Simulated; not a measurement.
LaCoSi:

```
CELL_PARAMETERS angstrom
4.06113 0.00000 0.00000
0.00000 4.06113 0.00000
0.00000 0.00000 7.30428
ATOMIC_POSITIONS crystal
La 0.50000 0.00000 0.69518
La 0.00000 0.50000 0.30482
Co 0.50000 0.50000 0.00000
Co 0.00000 0.00000 0.00000
Si 0.50000 0.00000 0.15400
Si 0.00000 0.50000 0.84600
```

The cell comes from a database or a generator and needn't be the stable form of this composition.

| Item | Value |
| --- | --- |
| Program | unnamed code |
| Task | single point |
| Functional | PBEsol |
| Potentials or basis | built-in PAW |
| Cutoff | 420 eV (not typed: the program's choice for these potentials) |
| k mesh | 7 × 7 × 4 |
| Occupations | fermi-dirac, width 0.05 eV |
| Spin | collinear spin, ferromagnetic start |
| Starting moments | [0.0, 0.0, 2.0, 2.0, 0.0, 0.0] μB |

On this cell: pressure -2.7 GPa; largest force 0.088 eV/Å; net moment 0.74 μB per cell; site moments La -0.02; Co +0.45; Si -0.01 μB; band gap on the k mesh none (metal or under the smearing width).

The same run follows on a disturbed copy (atoms moved at random, drawn with an rms of 0.05 Å):

```
La Co Si
1.0
     4.06113    0.00000    0.00000
     0.00000    4.06113    0.00000
     0.00000    0.00000    7.30428
La Co Si
2 2 2
Direct
  0.49663 0.99421 0.70193
  0.99076 0.51262 0.30827
  0.50298 0.50048 0.99424
  0.99595 0.00309 0.99563
  0.50432 0.99255 0.14828
  0.99418 0.51608 0.84662
```

Problem. What changes?

Solution. The energy (extrapolated to zero smearing) moves by +15.3 meV/atom; pressure -1.6 GPa; largest force 0.827 eV/Å; net moment 0.78 μB per cell; site moments La -0.02; Co +0.46; Si -0.01 μB; band gap on the k mesh none (metal or under the smearing width).

Forces in eV/Å, atoms in the order of the input:
```
La  -0.020  0.400 -0.509
La   0.247 -0.331 -0.169
Co  -0.330 -0.146  0.319
Co   0.229  0.304  0.256
Si  -0.401  0.496  0.395
Si   0.276 -0.723 -0.292
```

Stress tensor (GPa, compression positive):
```
-2.31 -0.11 -0.26
-0.11 -2.49 -0.23
-0.26 -0.23 -0.01
```

Caveats: the PAW data sets come from PBE, with cores solved anew for the run's functional, which leaves a small shift of forces and pressure.

Run times: of two timed runs behind this (PBEsol single point; inputs of 6 atoms), the shorter needed 36 s of wall time and the longer 3.2 min, on 2 threads of Arm Neoverse N1. Launch command: `dft run input.yaml --threads 2 --pin off --max-ram 5632MiB --backend cpu --events-out ev --progress --plain --runs-dir out`. The hosts were shared, and the program was a development build.
